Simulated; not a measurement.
Co3Sn2S2:

```xyz
7
Lattice="2.6787 1.5465 4.3758 -2.6787 1.5465 4.3758 0.0000 -3.0931 4.3758" Properties=species:S:1:pos:R:3 pbc="T T T"
Sn    0.0000    0.0000    0.0000
Sn    0.0000    0.0000    6.5637
Co   -1.3393    0.7733    2.1879
Co    1.3393    0.7733    2.1879
Co    0.0000   -1.5465    2.1879
S     0.0000    0.0000    9.4123
S     0.0000    0.0000    3.7151
```

Base run:

- Program: an electronic-structure code
- Functional: PBEsol
- Potentials or basis: built-in PAW
- Cutoff: 420 eV (not typed: the program's choice for these potentials)
- k mesh: 5 × 5 × 5
- Occupations: fermi-dirac, width 0.05 eV
- Spin: collinear spin, ferromagnetic start
- Starting moments: [0.0, 0.0, 2.0, 2.0, 2.0, 0.0, 0.0] μB
- Fixed moment: 6 μB

Its results: pressure 5.2 GPa; site moments Sn +0.10, +0.12; Co +1.60; S +0.15 μB; largest force 0.932 eV/Å.

Problem. After a change of settings the same cell gave: pressure 25.2 GPa; site moments Sn +0.50, +0.41; Co +2.44; S +0.55 μB; largest force 2.584 eV/Å. Which change was it?
A. fixed moment from 6 μB to 12 μB; moments at the start from [0.0, 0.0, 2.0, 2.0, 2.0, 0.0, 0.0] to [0.0, 0.0, 4.0, 4.0, 4.0, 0.0, 0.0]
B. fixed moment from 6 μB to 7.5 μB; moments at the start from [0.0, 0.0, 2.0, 2.0, 2.0, 0.0, 0.0] to [0.0, 0.0, 2.5, 2.5, 2.5, 0.0, 0.0]
C. fixed moment from 6 μB to 4.5 μB; moments at the start from [0.0, 0.0, 2.0, 2.0, 2.0, 0.0, 0.0] to [0.0, 0.0, 1.5, 1.5, 1.5, 0.0, 0.0]
D. fixed moment from 6 μB to 1.5 μB; moments at the start from [0.0, 0.0, 2.0, 2.0, 2.0, 0.0, 0.0] to [0.0, 0.0, 0.5, 0.5, 0.5, 0.0, 0.0]

Solution. A.

Caveats: the total moment is fixed, so each spin has its own Fermi level; the PAW data sets come from PBE, with cores solved anew for the run's functional, which leaves a small shift of forces and pressure; the thresholds are loose for stress; forces of over 1 eV/Å show positions far from the minimum, so gaps and moduli don't describe the material at rest (some runs).

Timing: 7 timed runs behind this (PBEsol single point; inputs of 7 atoms) took 5.7 to 7.6 s of wall time each (median 6 s), on 4 threads of Arm Neoverse V1. Launch command: `dft run input.yaml --threads 4 --pin off --max-ram 11264MiB --backend cpu --events-out ev --progress --plain --runs-dir out`. The hosts were shared, so the times are rough. The program was a development build.
